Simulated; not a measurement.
# PbI2: the effect of functional

The system is PbI2.

```
Pb I
1.0
     4.64434    0.00000    0.00000
    -2.32217    4.02211    0.00000
     0.00000    0.00000    7.11384
Pb I
1 2
Cartesian
  0.0000 0.0000 0.0000
  2.3222 1.3407 5.2287
  0.0000 2.6814 1.8852
```

The cell isn't the ideal one: volume scaled by 1.06.

Alike in all runs:

| Property | Result |
| --- | --- |
| Program | unnamed code |
| Task | single point |
| Potentials or basis | all-electron LAPW, scalar-relativistic |
| Cutoff | 155 eV (chosen from the basis error) |
| Basis error allowed | 0.002 eV/atom |
| k mesh | 7 × 7 × 4 |
| Occupations | fermi-dirac, width 0.05 eV |
| Spin | no spin polarisation |

Task: One run gave: gap on the mesh 2.07 eV; pressure -2.3 GPa; largest force 0.33 eV/Å. Which functional did it use?
A. r2SCAN
B. PBEsol
C. LDA

Result: C.

```csv
functional,gap on the mesh (eV),pressure (GPa),largest force (eV/Å)
LDA,2.07,-2.3,0.33
PBEsol,2.16,-1.3,0.26
r2SCAN,2.65,-0.3,0.16
```

Caveats: spin-orbit coupling is left out, which as a rule narrows the gap of such compounds by several tenths of an eV; an odd mesh through Γ misses points on the zone boundary, where band edges often lie; this functional lacks dispersion, which binds the layers, so the pressure and a relaxed spacing across them are unreliable (some runs).

Wall time of the runs with 3 atoms in the input: LDA single point, 15 s; PBEsol single point, 15 s; r2SCAN single point, 19 s. They ran on 2 threads of AMD EPYC 7R43 (Zen 3). Launch command: `dft run input.yaml --threads 2 --pin off --max-ram 6144MiB --backend cpu --events-out ev --progress --plain --runs-dir out`. Each time covers all that its run computed. The hosts were shared with other jobs. The program was a development build.
